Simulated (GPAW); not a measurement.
A run of GPAW 26.7.0:

run.py

```python
import json
import numpy as np
import spglib
from ase import Atoms
from ase.calculators.mixing import SumCalculator
from ase.constraints import FixSymmetry
from ase.io import read, write
from ase.optimize import BFGS
from dftd4.ase import DFTD4
from phonopy import Phonopy
from phonopy.structure.atoms import PhonopyAtoms
from gpaw import GPAW

atoms = read('SnP.cif')
cell, positions, numbers = spglib.find_primitive(
    (atoms.cell[:], atoms.get_scaled_positions(), atoms.numbers), symprec=1e-4)
atoms = Atoms(numbers, cell=cell, scaled_positions=positions, pbc=True)

calc = GPAW(mode='lcao',
            h=0.16,
            basis='dzp',
            xc='PBE',
            kpts={'size': (8, 8, 8), 'gamma': True},
            occupations={'name': 'fermi-dirac', 'width': 0.05},
            convergence={'density': 1e-06},
            maxiter=150,
            txt='gpaw.txt')
atoms.calc = SumCalculator([calc, DFTD4(method='pbe')])
atoms.set_constraint(FixSymmetry(atoms))
BFGS(atoms, trajectory='relax.traj', logfile='-').run(fmax=0.005, steps=40)
atoms.set_constraint()
energy = atoms.get_potential_energy()
forces = atoms.get_forces()
calc.write('gs.gpw')
write('result.traj', atoms)
print('Cell:', atoms.cell.cellpar().round(4))
print(atoms.get_scaled_positions().round(5))

def force_constants(scale):
    unit = PhonopyAtoms(symbols=atoms.get_chemical_symbols(), cell=atoms.cell[:] * scale**(1 / 3),
                        scaled_positions=atoms.get_scaled_positions())
    ph = Phonopy(unit, supercell_matrix=np.diag([1, 1, 1]), primitive_matrix=np.eye(3), symprec=1e-4)
    ph.generate_displacements(distance=0.02)
    forces = []
    for i, sc in enumerate(ph.supercells_with_displacements):
        a = Atoms(sc.symbols, cell=sc.cell, scaled_positions=sc.scaled_positions, pbc=True)
        c = GPAW(mode='lcao',
                 h=0.16,
                 basis='dzp',
                 xc='PBE',
                 kpts={'size': (8, 8, 8), 'gamma': True},
                 occupations={'name': 'fermi-dirac', 'width': 0.05},
                 convergence={'density': 1e-06},
                 maxiter=150,
                 txt=f'disp-{scale:.3f}-{i:02d}.txt')
        a.calc = SumCalculator([c, DFTD4(method='pbe')])
        f = a.get_forces()
        forces.append(f - f.mean(axis=0))
        print(f'displacement {i}: drift', f.mean(axis=0).round(5), flush=True)
    ph.forces = forces
    ph.produce_force_constants()
    ph.symmetrize_force_constants()
    return ph

qpoints = [[0.0, 0.0, 0.0]]
results = {}
for scale in [1.0]:
    ph = force_constants(scale)
    ph.run_qpoints(qpoints)
    nu = ph.qpoints.frequencies * 33.35641  # THz to cm^-1
    results[f'{scale:.3f}'] = nu.tolist()
    for qp, f in zip(qpoints, nu):
        print(scale, np.round(qp, 4), f.round(2))
json.dump(results, open('phonons.json', 'w'))
```

The input SnP.cif:

```cif
data_SnP
_cell_length_a 5.55867269
_cell_length_b 5.55867269
_cell_length_c 5.55867269
_cell_angle_alpha 90.00000000
_cell_angle_beta 90.00000000
_cell_angle_gamma 90.00000000
_space_group_name_H-M_alt 'Fm-3m'
_space_group_name_Hall '-F 4 2 3'
_space_group_IT_number 225
loop_
_space_group_symop_operation_xyz
'x,y,z'
'-x,-y,-z'
'-y,x,z'
'y,-x,-z'
'-x,-y,z'
'x,y,-z'
'y,-x,z'
'-y,x,-z'
'x,-y,-z'
'-x,y,z'
'-y,-x,-z'
'y,x,z'
'-x,y,-z'
'x,-y,z'
'y,x,-z'
'-y,-x,z'
'z,x,y'
'-z,-x,-y'
'z,-y,x'
'-z,y,-x'
'z,-x,-y'
'-z,x,y'
'z,y,-x'
'-z,-y,x'
'-z,x,-y'
'z,-x,y'
'-z,-y,-x'
'z,y,x'
'-z,-x,y'
'z,x,-y'
'-z,y,x'
'z,-y,-x'
'y,z,x'
'-y,-z,-x'
'x,z,-y'
'-x,-z,y'
'-y,z,-x'
'y,-z,x'
'-x,z,y'
'x,-z,-y'
'-y,-z,x'
'y,z,-x'
'-x,-z,-y'
'x,z,y'
'y,-z,-x'
'-y,z,x'
'x,-z,y'
'-x,z,-y'
'x,y+1/2,z+1/2'
'-x,-y+1/2,-z+1/2'
'-y,x+1/2,z+1/2'
'y,-x+1/2,-z+1/2'
'-x,-y+1/2,z+1/2'
'x,y+1/2,-z+1/2'
'y,-x+1/2,z+1/2'
'-y,x+1/2,-z+1/2'
'x,-y+1/2,-z+1/2'
'-x,y+1/2,z+1/2'
'-y,-x+1/2,-z+1/2'
'y,x+1/2,z+1/2'
'-x,y+1/2,-z+1/2'
[... 41 lines left out ...]
'y+1/2,-x,z+1/2'
'-y+1/2,x,-z+1/2'
'x+1/2,-y,-z+1/2'
'-x+1/2,y,z+1/2'
'-y+1/2,-x,-z+1/2'
'y+1/2,x,z+1/2'
'-x+1/2,y,-z+1/2'
'x+1/2,-y,z+1/2'
'y+1/2,x,-z+1/2'
'-y+1/2,-x,z+1/2'
'z+1/2,x,y+1/2'
'-z+1/2,-x,-y+1/2'
'z+1/2,-y,x+1/2'
'-z+1/2,y,-x+1/2'
'z+1/2,-x,-y+1/2'
'-z+1/2,x,y+1/2'
'z+1/2,y,-x+1/2'
'-z+1/2,-y,x+1/2'
'-z+1/2,x,-y+1/2'
'z+1/2,-x,y+1/2'
'-z+1/2,-y,-x+1/2'
'z+1/2,y,x+1/2'
'-z+1/2,-x,y+1/2'
'z+1/2,x,-y+1/2'
'-z+1/2,y,x+1/2'
'z+1/2,-y,-x+1/2'
'y+1/2,z,x+1/2'
'-y+1/2,-z,-x+1/2'
'x+1/2,z,-y+1/2'
'-x+1/2,-z,y+1/2'
'-y+1/2,z,-x+1/2'
'y+1/2,-z,x+1/2'
'-x+1/2,z,y+1/2'
'x+1/2,-z,-y+1/2'
'-y+1/2,-z,x+1/2'
'y+1/2,z,-x+1/2'
'-x+1/2,-z,-y+1/2'
'x+1/2,z,y+1/2'
'y+1/2,-z,-x+1/2'
'-y+1/2,z,x+1/2'
'x+1/2,-z,y+1/2'
'-x+1/2,z,-y+1/2'
'x+1/2,y+1/2,z'
'-x+1/2,-y+1/2,-z'
'-y+1/2,x+1/2,z'
'y+1/2,-x+1/2,-z'
'-x+1/2,-y+1/2,z'
'x+1/2,y+1/2,-z'
'y+1/2,-x+1/2,z'
'-y+1/2,x+1/2,-z'
'x+1/2,-y+1/2,-z'
'-x+1/2,y+1/2,z'
'-y+1/2,-x+1/2,-z'
'y+1/2,x+1/2,z'
'-x+1/2,y+1/2,-z'
'x+1/2,-y+1/2,z'
'y+1/2,x+1/2,-z'
'-y+1/2,-x+1/2,z'
'z+1/2,x+1/2,y'
'-z+1/2,-x+1/2,-y'
'z+1/2,-y+1/2,x'
'-z+1/2,y+1/2,-x'
'z+1/2,-x+1/2,-y'
'-z+1/2,x+1/2,y'
'z+1/2,y+1/2,-x'
'-z+1/2,-y+1/2,x'
'-z+1/2,x+1/2,-y'
'z+1/2,-x+1/2,y'
'-z+1/2,-y+1/2,-x'
'z+1/2,y+1/2,x'
'-z+1/2,-x+1/2,y'
'z+1/2,x+1/2,-y'
'-z+1/2,y+1/2,x'
'z+1/2,-y+1/2,-x'
'y+1/2,z+1/2,x'
'-y+1/2,-z+1/2,-x'
'x+1/2,z+1/2,-y'
'-x+1/2,-z+1/2,y'
'-y+1/2,z+1/2,-x'
'y+1/2,-z+1/2,x'
'-x+1/2,z+1/2,y'
'x+1/2,-z+1/2,-y'
'-y+1/2,-z+1/2,x'
'y+1/2,z+1/2,-x'
'-x+1/2,-z+1/2,-y'
'x+1/2,z+1/2,y'
'y+1/2,-z+1/2,-x'
'-y+1/2,z+1/2,x'
'x+1/2,-z+1/2,y'
'-x+1/2,z+1/2,-y'
loop_
_atom_site_label
_atom_site_type_symbol
_atom_site_symmetry_multiplicity
_atom_site_Wyckoff_symbol
_atom_site_fract_x
_atom_site_fract_y
_atom_site_fract_z
_atom_site_occupancy
Sn1 Sn 4 b 0.5000000000 0.0000000000 0.0000000000 1
P1 P 4 a 0.0000000000 0.0000000000 0.0000000000 1
```

Potentials or basis: GPAW PAW data sets (gpaw-data 1.2.1), lcao:dzp.

The run is started by

```console
$ OMP_NUM_THREADS=1 python run.py
```

Hardware: 1 thread of Arm Neoverse V2 (shared host).

**Question.** How long does it take, and how much memory?

**Answer.** Wall time 7.8 min on 1 thread of Arm Neoverse V2 (shared host), peak memory 0.37 GiB. Counts: scf iterations 27, bands 13, k points 29.
